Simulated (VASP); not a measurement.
Set up this calculation in VASP 6.6.1, as the native input.

- Task: single point
- Functional: PBEsol
- Potentials or basis: VASP PAW PBE potentials, release 64 (In_d, P)
- Cutoff: 350 eV
- k mesh: 2 × 2 × 2
- Occupations: gaussian, width 0.03 eV
- Spin: collinear spin, ferromagnetic start
- Starting moments: [0.0, 0.0, 0.0, 0.0, 0.0, 0.0, 0.0, 0.0, 0.0, 0.0, 0.0, 0.5, 0.5, 0.5, 0.0, 0.0, 0.0, 0.0, 0.0, 0.5, 0.0, 0.0, 0.0] μB
- Dq: -1
- Further INCAR settings: LREAL = Auto; ALGO = All; EDIFF = 1e-05; NBANDS = 122; ISYM = 0; NELECT = 204.0

The structure of In11P12 (a cell with a defect) lies in POSCAR:

```
In11P12
1.0
    0.0000000000      8.8030500000      8.8030500000
    5.8687000000      0.0000000000      5.8687000000
    5.8687000000      5.8687000000      0.0000000000
In P
11 12
Direct
    0.0000000000      0.0000000000      0.5000000000
    0.0000000000      0.5000000000      0.0000000000
    0.0000000000      0.5000000000      0.5000000000
    0.3333330000      0.0000000000      0.0000000000
    0.3333330000      0.0000000000      0.5000000000
    0.3333330000      0.5000000000      0.0000000000
    0.3333330000      0.5000000000      0.5000000000
    0.6666670000      0.0000000000      0.0000000000
    0.6666670000      0.0000000000      0.5000000000
    0.6666670000      0.5000000000      0.0000000000
    0.6666670000      0.5000000000      0.5000000000
    0.0833333333      0.1250000000      0.1250000000
    0.0833333333      0.1250000000      0.6250000000
    0.0833333333      0.6250000000      0.1250000000
    0.0833333333      0.6250000000      0.6250000000
    0.4166663333      0.1250000000      0.1250000000
    0.4166663333      0.1250000000      0.6250000000
    0.4166663333      0.6250000000      0.1250000000
    0.4166663333      0.6250000000      0.6250000000
    0.7500003333      0.1250000000      0.1250000000
    0.7500003333      0.1250000000      0.6250000000
    0.7500003333      0.6250000000      0.1250000000
    0.7500003333      0.6250000000      0.6250000000
```

These files were run (other wordings do the same):

INCAR

```
ALGO = All ; EDIFF = 1E-5
ENCUT = 350 ; GGA = PS
ISIF = 2 ; ISMEAR = 0
ISPIN = 2 ; ISYM = 0
KPAR = 2 ; LASPH = True
LCHARG = False ; LORBIT = 11
LREAL = Auto ; LWAVE = False
MAGMOM = 0 0 0 0 0 0 0 0 0 0 0 0.5 0.5 0.5 0 0 0 0 0 0.5 0 0 0 ; NBANDS = 122
NELECT = 204.0 ; NELM = 120
PREC = Accurate ; SIGMA = 0.03
```

KPOINTS

```
k-points
0
Gamma
  2 2 2
```

Potentials or basis: VASP PAW PBE potentials, release 64 (In_d, P).

Run with:

```sh
$ cat potpaw_PBE.64/In_d/POTCAR potpaw_PBE.64/P/POTCAR > POTCAR
$ mpirun -np 4 vasp_std > vasp.out
```

Results of the run:

```
Largest force                                         : 0.540 eV/Å
Band gap on the k mesh                                : none (metal or under the smearing width)
Net moment                                            : 1.26 μB per cell
Site moments                                          : In +0.01, +0.00, -0.00; P +0.17, -0.00, +0.03, +0.01, +0.00, +0.06 μB
Valence electrons inside the program's atomic spheres : In 11.51, 11.52; P 2.46, 2.52, 2.51, 2.47
```

Caveat: the k mesh is coarse (spacing up to 0.46 Å⁻¹), so the values aren't converged; the cell is charged against a uniform background, so pressure and absolute levels hang on convention; the PAW data sets were made with another functional, which shifts forces and pressure a little.

It took 7.7 min on 4 MPI ranks on Intel(R) Xeon(R) Platinum 8375C CPU @ 2.90GHz (Ice Lake), on a shared host, peak memory 0.85 GiB a rank.
